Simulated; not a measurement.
SiO2:

```xyz
12
Lattice="5.0691 0.0000 0.0000 -2.5345 4.3899 0.0000 0.0000 0.0000 8.5585" Properties=species:S:1:pos:R:3 pbc="T T T"
Si    0.0000    2.9266    3.7411
Si    0.0000    2.9266    0.5381
Si    2.5345    1.4633    4.8174
Si    2.5345    1.4633    8.0204
O     2.1354    0.0000    0.0000
O     0.0000    2.9266    2.1396
O     2.5345    1.4633    6.4189
O    -1.4668    2.5406    4.2792
O     1.4668    2.5406    0.0000
O     2.9337    0.0000    4.2792
O     1.0677    1.8493    4.2792
O    -1.0677    1.8493    0.0000
```

The cell comes from a database or a generator and needn't be the stable form of this composition.

Base run:

| Property | Result |
| --- | --- |
| Program | unnamed code |
| Functional | PBE |
| Potentials or basis | built-in PAW |
| Cutoff | 250 eV |
| Density cutoff | 1000 eV |
| k mesh | 6 × 6 × 3 |
| Occupations | fermi-dirac, width 0.05 eV |
| Spin | no spin polarisation |

Its results: band gap on the k mesh 5.44 eV, indirect (least direct gap 5.46 eV); pressure 6.1 GPa; largest force 0.442 eV/Å.

Question: The run is repeated on the same cell with these changes: functional from PBE to r2SCAN; cutoff from 250 eV to 500 eV (not typed: the program's choice for these potentials). What comes out?

Answer: Band gap on the k mesh 6.20 eV, indirect (least direct gap 6.22 eV); pressure 0.1 GPa; largest force 0.031 eV/Å.

r2SCAN gives the wider gap, since meta-GGAs in the generalised Kohn-Sham scheme recover part of the derivative discontinuity.

Caveats: odd divisions of the mesh miss points on the zone boundary, where band edges often lie, so the gap on the mesh can be too wide (some runs); the pressure holds a Pulay correction of +57.9 GPa for the finite cutoff (some runs); the cutoff lies under the one recommended for these potentials (some runs); the PAW data sets come from PBE, with cores solved anew for the run's functional, which leaves a small shift of forces and pressure (some runs).

A k mesh can miss the band edges.

Wall times with 12 atoms in the input: PBE single point, 1.2 s; r2SCAN band structure, 27 s. They ran on 4 threads of Arm Neoverse V2. Launch command: `dft run input.yaml --threads 4 --pin off --max-ram 11264MiB --backend cpu --events-out ev --progress --plain --runs-dir out`. This isn't a like-for-like benchmark. The hosts were shared, and the program was a development build.
